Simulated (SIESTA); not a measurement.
SnS under changes of volume

One of the cells (25.360 Å³/atom); the others are scaled copies at fixed shape and fractional positions:

```
CELL_PARAMETERS angstrom
2.08774 -5.77801 0.00000
2.08774 5.77801 0.00000
0.00000 0.00000 4.20466
ATOMIC_POSITIONS crystal
Sn 0.12000 0.88000 0.75000
Sn 0.88000 0.12000 0.25000
S 0.34900 0.65100 0.75000
S 0.65100 0.34900 0.25000
```

Measurements of this composition are mostly on another form, of space group No. 62.

* Program: SIESTA 5.4.2
* Functional: PBEsol
* Potentials or basis: PseudoDojo 0.4 standard (PBEsol files)
* Basis: DZP (energy shift 0.003 Ry; two zetas on semicore shells)
* Grid cutoff: 500 Ry
* Energy shift: 0.003 Ry
* k mesh: 7 × 7 × 7
* Occupations: fermi-dirac, width 0.05 eV
* Spin: no spin polarisation

```csv
volume (Å³/atom),energy over the lowest point (meV/atom),pressure (GPa),gap on the mesh (eV),largest force (eV/Å)
23.371,0.00,0.2,0.53,0.343
23.869,1.35,-1.1,0.62,0.245
24.366,6.52,-2.2,0.69,0.172
25.360,26.86,-4.2,0.83,0.394
25.858,41.35,-5.1,0.89,0.492
26.355,?,?,?,?
```

Q: What does the run at 26.355 Å³/atom give?

A: Energy over the lowest point 58.32 meV/atom; pressure -5.8 GPa; gap on the mesh 0.95 eV; largest force 0.582 eV/Å.

Worked out: A Birch-Murnaghan fit of order 3 (a polynomial in V^(-2/3)) to the other rows has its minimum at 23.46 Å³/atom with B0 = V·E''(V) = 64 GPa and B' = 4.2 at fixed shape and positions, which overstates the stiffness. It gives 58.29 meV/atom at 26.355 Å³/atom, against the run's 58.32, and -dE/dV = -5.8 GPa, against -5.8. A straight line through the other rows of the gap, of slope 3.53 eV per unit of ln V, extrapolates to 0.96 eV, against the run's 0.95.

Energies are extrapolated to zero smearing.

Caveats: spin-orbit coupling is left out, which moves the levels of the heavy elements; an odd mesh through Γ misses points on the zone boundary, where band edges often lie; the cell was measured hot, at 905 K; the basis of atomic orbitals isn't converged, which shifts pressures, moduli and gaps.

Time and hardware: 6 timed runs behind this (PBEsol single point; inputs of 4 atoms) took 1.8 to 2.1 min of wall time each (median 2 min), on one thread of AMD EPYC 7R43 (Zen 3). Launch command of the longest: `siesta SnS.fdf > SnS.out 2>&1`. The hosts were shared, so the times are rough.
